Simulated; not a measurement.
**LaI (P6_3/mmc): zero-pressure volume and bulk modulus with RPBE + D4**

Aim: take the cell of LaI (P6_3/mmc) to zero pressure with RPBE + D4, then fit an equation of state.

Computed with an electronic-structure code (DFT RPBE + D4, scalar-relativistic, plane waves, PAW, unless a step's input says otherwise).

1 further run of the same task is left out (set aside as unsound or not needed).

**1. The structure to begin with**

Symmetry: P6_3/mmc, No. 194, hexagonal system. Conventional cell: a = 3.938 Å, b = 3.938 Å, c = 9.667 Å, α = 90.00°, β = 90.00°, γ = 120.00°. La (site symmetry -3m) has 6 I at 3.32 Å as nearest neighbours. I (site symmetry -6m2) has 6 La at 3.32 Å as nearest neighbours.

Structure file:

```cif
data_structure
_symmetry_space_group_name_H-M 'P6_3/mmc'
_symmetry_Int_Tables_number 194
_cell_length_a 3.9383
_cell_length_b 3.9383
_cell_length_c 9.6672
_cell_angle_alpha 90.000
_cell_angle_beta 90.000
_cell_angle_gamma 120.000
_cell_volume 129.85
loop_
_atom_site_label
_atom_site_type_symbol
_atom_site_symmetry_multiplicity
_atom_site_Wyckoff_symbol
_atom_site_fract_x
_atom_site_fract_y
_atom_site_fract_z
_atom_site_occupancy
La1 La 2 a 0.00000 0.00000 0.00000 1
I1 I 2 c 0.33333 0.66667 0.25000 1
```

At PBE, an earlier run found 1.10 GPa for this cell of 32.463 Å³/atom (8×8×4 mesh), a metal on this mesh.

**2. At the given cell**

input.yaml

```yaml
crystal:
  lattice:
    - [3.9383017191, 0.0, 0.0]
    - [-1.9691508596, 3.4106693365, 0.0]
    - [0.0, 0.0, 9.6671703696]
  atoms:
    - { symbol: La, position: [0.0, 0.0, 0.0] }
    - { symbol: La, position: [0.0, 0.0, 0.5] }
    - { symbol: I, position: [0.3333333333, 0.6666666667, 0.25] }
    - { symbol: I, position: [0.6666666667, 0.3333333333, 0.75] }
basis:
  ecutwfc: 420
  ecutrho_ratio: 4
kpoints:
  mp_grid: { grid: [8, 8, 4] }
hamiltonian:
  xc: rpbe
  dispersion: d4
scf:
  occupations: { method: gaussian, width: 0.05 }
output:
  forces: true
  stress: true
  eigenvalues: true
relax:
  f_tol: 0.02
  max_steps: 40
  cell: { stress_tol: 0.2, fix: [volume] }
```

The run is started by

```sh
$ dft run input.yaml --threads 4 --pin off --max-ram 6144MiB --backend cpu --events-out ev --progress --plain --runs-dir out
```

The program printed (excerpt; [...] marks lines left out):

```text
Warning: RAYON_NUM_THREADS=4 ignored (pool sized by the plan → 4); use --threads N
[...]
Pseudopotentials: kind: paw
Pseudopotential: La, paw, valence charge 11, recommended cutoff 420 eV (normal), La.paw
Pseudopotential: I, paw, valence charge 17, recommended cutoff 420 eV (normal), I.paw
Functional definition: RPBE
[...]
Crystal: 4 atoms, lattice volume = 129.852 Å³
Basis set: ecut = 420 eV, 2577 PW (Γ), exchange–correlation on 54×54×144 points (8 copies of the dense FFT grid, shifted against one another)
Bands: 34, of which v1, the nominal top of the filled ones, is band 28 counted from 1 (27 counted from 0)
Symmetry: 24 space group operations
Space group: P63/mmc (ITA 194), of the structure as read, at distance tolerance 5.1e-5 Å
k-points: 30 of 256
[...]
SCF iter   1: F=—  HF=-27570.311295 eV  |F-HF|=—  |Δ(HF+E_count)|=         —  Δρ=3.05e-3  dr2=1.57e-2  ethr=1.77e-3  ⟨swp⟩=9.1  Hψ=5185  notcnv=0
[...]
the search or the solves at the SCF's close seem to have found levels that the self-consistency loop had missed (the run counts 1). By its estimate they hold under 1e-12 electrons; where the run keeps them, the occupations were computed again with them
[...]
SCF converged after 5 iterations
Free energy (F): -27570.313781 eV
[...]
E sigma→0 (E₀):  -27570.311478 eV
Entropy (-TS):   -0.004606 eV (-1.151 meV/atom)
Fermi energy:    12.391598 eV
[...]
--- Forces (eV/Å), atoms counted from 1 ---
  atom   1  La    -0.00000000     0.00000000     0.00000000
  atom   2  La    -0.00000000    -0.00000000     0.00000000
  atom   3  I     -0.00000000    -0.00000000     0.00000000
  atom   4  I      0.00000000     0.00000000    -0.00000000
[...]
--- Stress (GPa, compression-positive) ---
       -0.948910       0.000000       0.000000
        0.000000      -0.948910       0.000000
        0.000000       0.000000      -0.663747
  P = ⅓ Tr σ = -0.8539 GPa (-8.539 kbar)
--- Band table (eV; the first three rows and the last of 30) ---
[...]
--- Relaxed structure (2 steps of the walk, 2 accepted, 1 SCFs on fresh bases) ---
  F+E_penalty+E_count = -27570.31378122 eV   max|allowed force component| = 2.082e-17 eV/Å   (the final SCF, on the basis selected at the relaxed cell)
  cell:  # Å, volume = 129.8518 Å³
    - [3.9229932016914955, 2.875534564794753e-11, 0.0]
    - [-1.9614966008706507, 3.3974117715241072, 0.0]
    - [0.0, 0.0, 9.742765093131402]
  atoms:
    - { symbol: La, position: [1.4110029235566142e-34, 1.4822797536799085e-34, 0.0] }
    - { symbol: La, position: [1.3726715191202185e-34, 1.6705057541490392e-34, 0.49999999999999994] }
    - { symbol: I, position: [0.3333333333333333, 0.6666666666666665, 0.24999999999999997] }
    - { symbol: I, position: [0.6666666666666665, 0.33333333333333326, 0.7499999999999999] }
```

It took 5.4 s on 4 threads of Intel Xeon Platinum 8559C (Emerald Rapids), shared host; peak memory 0.58 GiB.

How the relaxation went:

```tsv
step	energy from step 1 (meV/atom)	largest force component (eV/Å)	pressure (GPa)	volume (Å³/atom)
1	0.0	0.000	-0.86	32.463
2	-0.8	0.000	-0.85	32.463
3	-0.8	0.000	-0.85	32.463
```

Step 1 is the start. Step 3 repeats the geometry before it on a plane-wave basis chosen anew for the final cell, which leaves the energy as it was. The run keeps the 24 symmetry operations that it found, so it can't reach a distortion that breaks them.

Read off: volume 32.463 Å³/atom, pressure -0.85 GPa, no gap.

**3. Stepping to 32.278 Å³/atom**

Edit input.yaml of step 2 so:

```diff
@@ -2,5 +2,5 @@
   lattice:
-    - [3.9383017191, 0.0, 0.0]
-    - [-1.9691508596, 3.4106693365, 0.0]
-    - [0.0, 0.0, 9.6671703696]
+    - [3.9155353207, 0.0, 0.0]
+    - [-1.9577676604, 3.3909530571, 0.0]
+    - [0.0, 0.0, 9.7242434239]
   atoms:
@@ -25,4 +25,4 @@
 relax:
-  f_tol: 0.02
+  f_tol: 0.01
   max_steps: 40
-  cell: { stress_tol: 0.2, fix: [volume] }
+  cell: { stress_tol: 0.1, fix: [volume] }
```

The run is started by

```sh
$ dft run input.yaml --threads 4 --pin off --max-ram 6144MiB --backend cpu --events-out ev --progress --plain --runs-dir out
```

The program printed (excerpt; [...] marks lines left out):

```text
Warning: RAYON_NUM_THREADS=4 ignored (pool sized by the plan → 4); use --threads N
[...]
[... 4 set-up lines as earlier in the session ...]
[...]
Crystal: 4 atoms, lattice volume = 129.113 Å³
Basis set: ecut = 420 eV, 2553 PW (Γ), exchange–correlation on 54×54×144 points (8 copies of the dense FFT grid, shifted against one another)
Bands: 34, of which v1, the nominal top of the filled ones, is band 28 counted from 1 (27 counted from 0)
[... 2 set-up lines as earlier in the session ...]
k-points: 30 of 256
[...]
SCF iter   1: F=—  HF=-27570.319226 eV  |F-HF|=—  |Δ(HF+E_count)|=         —  Δρ=2.98e-3  dr2=1.52e-2  ethr=1.77e-3  ⟨swp⟩=9.3  Hψ=5203  notcnv=0
[...]
--- Stress (GPa, compression-positive) ---
       -0.641290       0.000000       0.000000
        0.000000      -0.641290       0.000000
        0.000000       0.000000      -0.557768
  P = ⅓ Tr σ = -0.6134 GPa (-6.134 kbar)
--- Band table (eV; the first three rows and the last of 30) ---
[...]
--- Relaxed structure (2 steps of the walk, 2 accepted, 1 SCFs on fresh bases) ---
  F+E_penalty+E_count = -27570.31764633 eV   max|allowed force component| = 1.156e-17 eV/Å   (the final SCF, on the basis selected at the relaxed cell)
  cell:  # Å, volume = 129.1126 Å³
    - [3.9093577784031392, 2.88219633397661e-11, 1.24335211384755e-35]
    - [-1.95467888922653, 3.385603148565004, -1.160063315154228e-35]
    - [3.087868612210899e-35, -1.5439343061054496e-35, 9.755000080551957]
  atoms:
    - { symbol: La, position: [2.17363825215776e-34, 9.466020867764846e-36, -4.0229815616520313e-36] }
    - { symbol: La, position: [1.7683894821845862e-34, -1.4199031305928392e-35, 0.5] }
    - { symbol: I, position: [0.33333333333333337, 0.6666666666666665, 0.25] }
    - { symbol: I, position: [0.6666666666666666, 0.33333333333333326, 0.75] }
```

Wall time 5.9 s (4 threads of Intel Xeon Platinum 8559C (Emerald Rapids), shared host); peak memory 0.58 GiB.

The steps of the relaxation:

```tsv
step	energy from step 1 (meV/atom)	largest force component (eV/Å)	pressure (GPa)	volume (Å³/atom)
1	0.0	0.000	-0.61	32.278
2	-0.1	0.000	-0.61	32.278
3	-0.1	0.000	-0.61	32.278
```

Step 1 is the start. Step 3 repeats the geometry before it on a plane-wave basis chosen anew for the final cell, which leaves the energy as it was.

Read off: volume 32.278 Å³/atom, pressure -0.61 GPa, metallic.

**4. Stepping to 31.831 Å³/atom**

Edit input.yaml of step 3 so:

```diff
@@ -2,5 +2,5 @@
   lattice:
-    - [3.9155353207, 0.0, 0.0]
-    - [-1.9577676604, 3.3909530571, 0.0]
-    - [0.0, 0.0, 9.7242434239]
+    - [3.8912407586, 0.0, 0.0]
+    - [-1.9456203793, 3.3699133492, 0.0]
+    - [0.0, 0.0, 9.7097927755]
   atoms:
```

The run is started by

```sh
$ dft run input.yaml --threads 4 --pin off --max-ram 6144MiB --backend cpu --events-out ev --progress --plain --runs-dir out
```

The program printed (excerpt; [...] marks lines left out):

```text
Warning: RAYON_NUM_THREADS=4 ignored (pool sized by the plan → 4); use --threads N
[...]
[... 4 set-up lines as earlier in the session ...]
[...]
Crystal: 4 atoms, lattice volume = 127.326 Å³
Basis set: ecut = 420 eV, 2529 PW (Γ), exchange–correlation on 54×54×144 points (8 copies of the dense FFT grid, shifted against one another)
Bands: 34, of which v1, the nominal top of the filled ones, is band 28 counted from 1 (27 counted from 0)
[... 1 set-up line as earlier in the session ...]
Space group: P63/mmc (ITA 194), of the structure as read, at distance tolerance 5.0e-5 Å
k-points: 30 of 256
[...]
SCF iter   1: F=—  HF=-27570.322382 eV  |F-HF|=—  |Δ(HF+E_count)|=         —  Δρ=3.00e-3  dr2=1.53e-2  ethr=1.77e-3  ⟨swp⟩=9.3  Hψ=5234  notcnv=0
[...]
  atom   3  I     -0.00000000    -0.00000000    -0.00000000
  atom   4  I      0.00000000     0.00000000     0.00000000
[...]
--- Stress (GPa, compression-positive) ---
       -0.031053      -0.000000      -0.000000
       -0.000000      -0.031053       0.000000
       -0.000000       0.000000       0.062019
  P = ⅓ Tr σ = -0.0000 GPa (-0.000 kbar)
--- Band table (eV; the first three rows and the last of 30) ---
[...]
--- Relaxed structure (1 steps of the walk, 1 accepted, 1 SCFs on fresh bases) ---
  F+E_penalty+E_count = -27570.32110495 eV   max|allowed force component| = 3.238e-17 eV/Å   (the final SCF, on the basis selected at the relaxed cell)
  cell:  # Å, volume = 127.3259 Å³
    - [3.891240758606333, 0.0, 0.0]
    - [-1.9456203793031666, 3.3699133491945155, 0.0]
    - [0.0, 0.0, 9.7097927755]
  atoms:
    - { symbol: La, position: [0.0, 0.0, 0.0] }
    - { symbol: La, position: [0.0, 0.0, 0.5] }
    - { symbol: I, position: [0.3333333333333333, 0.6666666666666666, 0.25] }
    - { symbol: I, position: [0.6666666666666666, 0.3333333333333333, 0.7500000000000001] }
```

It took 4.1 s on 4 threads of Intel Xeon Platinum 8559C (Emerald Rapids), shared host; peak memory 0.58 GiB.

Relaxation path:

```tsv
step	energy from step 1 (meV/atom)	largest force component (eV/Å)	pressure (GPa)	volume (Å³/atom)
1	0.0	0.000	0.00	31.831
2	0.0	0.000	0.00	31.831
```

Step 1 is the start. Step 2 repeats the geometry before it on a plane-wave basis chosen anew for the final cell, which leaves the energy as it was.

Result: volume 31.831 Å³/atom, pressure 0.00 GPa, a metal on this mesh.

**5. Volume × 0.98 of the new zero**

Edit input.yaml of step 4 so:

```diff
@@ -2,5 +2,5 @@
   lattice:
-    - [3.8912407586, 0.0, 0.0]
-    - [-1.9456203793, 3.3699133492, 0.0]
-    - [0.0, 0.0, 9.7097927755]
+    - [3.8651242619, 0.0, 0.0]
+    - [-1.932562131, 3.3472957996, 0.0]
+    - [0.0, 0.0, 9.6446244175]
   atoms:
```

The run is started by

```sh
$ dft run input.yaml --threads 4 --pin off --max-ram 6144MiB --backend cpu --events-out ev --progress --plain --runs-dir out
```

The program printed (excerpt; [...] marks lines left out):

```text
Warning: RAYON_NUM_THREADS=4 ignored (pool sized by the plan → 4); use --threads N
[...]
[... 4 set-up lines as earlier in the session ...]
[...]
Crystal: 4 atoms, lattice volume = 124.779 Å³
Basis set: ecut = 420 eV, 2493 PW (Γ), exchange–correlation on 54×54×144 points (8 copies of the dense FFT grid, shifted against one another)
Bands: 34, of which v1, the nominal top of the filled ones, is band 28 counted from 1 (27 counted from 0)
[... 2 set-up lines as earlier in the session ...]
k-points: 30 of 256
[...]
SCF iter   1: F=—  HF=-27570.314696 eV  |F-HF|=—  |Δ(HF+E_count)|=         —  Δρ=3.05e-3  dr2=1.53e-2  ethr=1.77e-3  ⟨swp⟩=9.2  Hψ=5175  notcnv=0
[...]
  atom   3  I     -0.00000000     0.00000000     0.00000000
  atom   4  I      0.00000000     0.00000000     0.00000000
[...]
--- Stress (GPa, compression-positive) ---
        0.926118      -0.000000       0.000000
        0.000000       0.926118       0.000000
        0.000000       0.000000       1.043279
  P = ⅓ Tr σ = 0.9652 GPa (9.652 kbar)
--- Band table (eV; the first three rows and the last of 30) ---
[...]
--- Relaxed structure (1 steps of the walk, 1 accepted, 1 SCFs on fresh bases) ---
  F+E_penalty+E_count = -27570.31359097 eV   max|allowed force component| = 1.099e-17 eV/Å   (the final SCF, on the basis selected at the relaxed cell)
  cell:  # Å, volume = 124.7794 Å³
    - [3.865124261906364, 2.8867493250973144e-11, 0.0]
    - [-1.932562130978182, 3.347295799580055, 0.0]
    - [0.0, 0.0, 9.6446244175]
  atoms:
    - { symbol: La, position: [0.0, 0.0, 0.0] }
    - { symbol: La, position: [0.0, 0.0, 0.5] }
    - { symbol: I, position: [0.3333333333333333, 0.6666666666666665, 0.25] }
    - { symbol: I, position: [0.6666666666666667, 0.3333333333333333, 0.75] }
```

It took 3.4 s on 4 threads of Intel Xeon Platinum 8559C (Emerald Rapids), shared host; peak memory 0.58 GiB.

Step by step:

```tsv
step	energy from step 1 (meV/atom)	largest force component (eV/Å)	pressure (GPa)	volume (Å³/atom)
1	0.0	0.000	0.97	31.195
2	0.0	0.000	0.97	31.195
```

Step 1 is the start. Step 2 repeats the geometry before it on a plane-wave basis chosen anew for the final cell, which leaves the energy as it was. The run keeps the 24 symmetry operations that it found, so it can't reach a distortion that breaks them.

In short: volume 31.195 Å³/atom, pressure 0.97 GPa, no gap.

**6. Volume × 1.02 of the new zero**

Edit input.yaml of step 5 so:

```diff
@@ -2,5 +2,5 @@
   lattice:
-    - [3.8651242619, 0.0, 0.0]
-    - [-1.932562131, 3.3472957996, 0.0]
-    - [0.0, 0.0, 9.6446244175]
+    - [3.917011316, 0.0, 0.0]
+    - [-1.958505658, 3.3922313065, 0.0]
+    - [0.0, 0.0, 9.7740979129]
   atoms:
```

The run is started by

```sh
$ dft run input.yaml --threads 4 --pin off --max-ram 6144MiB --backend cpu --events-out ev --progress --plain --runs-dir out
```

The program printed (excerpt; [...] marks lines left out):

```text
Warning: RAYON_NUM_THREADS=4 ignored (pool sized by the plan → 4); use --threads N
[...]
[... 4 set-up lines as earlier in the session ...]
[...]
Crystal: 4 atoms, lattice volume = 129.872 Å³
Basis set: ecut = 420 eV, 2565 PW (Γ), exchange–correlation on 54×54×144 points (8 copies of the dense FFT grid, shifted against one another)
Bands: 34, of which v1, the nominal top of the filled ones, is band 28 counted from 1 (27 counted from 0)
[... 2 set-up lines as earlier in the session ...]
k-points: 30 of 256
[...]
SCF iter   1: F=—  HF=-27570.315966 eV  |F-HF|=—  |Δ(HF+E_count)|=         —  Δρ=2.95e-3  dr2=1.51e-2  ethr=1.77e-3  ⟨swp⟩=9.6  Hψ=5154  notcnv=0
[...]
  atom   2  La     0.00000000     0.00000000    -0.00000000
  atom   3  I      0.00000000    -0.00000000     0.00000000
  atom   4  I      0.00000000     0.00000000     0.00000000
[...]
--- Stress (GPa, compression-positive) ---
       -0.886330       0.000000       0.000000
        0.000000      -0.886330       0.000000
        0.000000       0.000000      -0.805689
  P = ⅓ Tr σ = -0.8594 GPa (-8.594 kbar)
--- Band table (eV; the first three rows and the last of 30) ---
[...]
--- Relaxed structure (1 steps of the walk, 1 accepted, 1 SCFs on fresh bases) ---
  F+E_penalty+E_count = -27570.31415281 eV   max|allowed force component| = 1.619e-17 eV/Å   (the final SCF, on the basis selected at the relaxed cell)
  cell:  # Å, volume = 129.8724 Å³
    - [3.9170113159612505, 0.0, 0.0]
    - [-1.9585056579806253, 3.392231306533558, 0.0]
    - [0.0, 0.0, 9.7740979129]
  atoms:
    - { symbol: La, position: [0.0, 0.0, 0.0] }
    - { symbol: La, position: [0.0, 0.0, 0.5] }
    - { symbol: I, position: [0.3333333333333333, 0.6666666666666666, 0.25] }
    - { symbol: I, position: [0.6666666666666666, 0.3333333333333333, 0.75] }
```

Run time: 3.4 s. Hardware: 4 threads of Intel Xeon Platinum 8559C (Emerald Rapids), shared host; peak memory 0.58 GiB.

Step by step:

```tsv
step	energy from step 1 (meV/atom)	largest force component (eV/Å)	pressure (GPa)	volume (Å³/atom)
1	0.0	0.000	-0.86	32.468
2	0.0	0.000	-0.86	32.468
```

Step 1 is the start. Step 2 repeats the geometry before it on a plane-wave basis chosen anew for the final cell, which leaves the energy as it was. The run keeps the 24 symmetry operations that it found, so it can't reach a distortion that breaks them.

Result: volume 32.468 Å³/atom, pressure -0.86 GPa, metallic.

(Continued in part 2 of 2.)
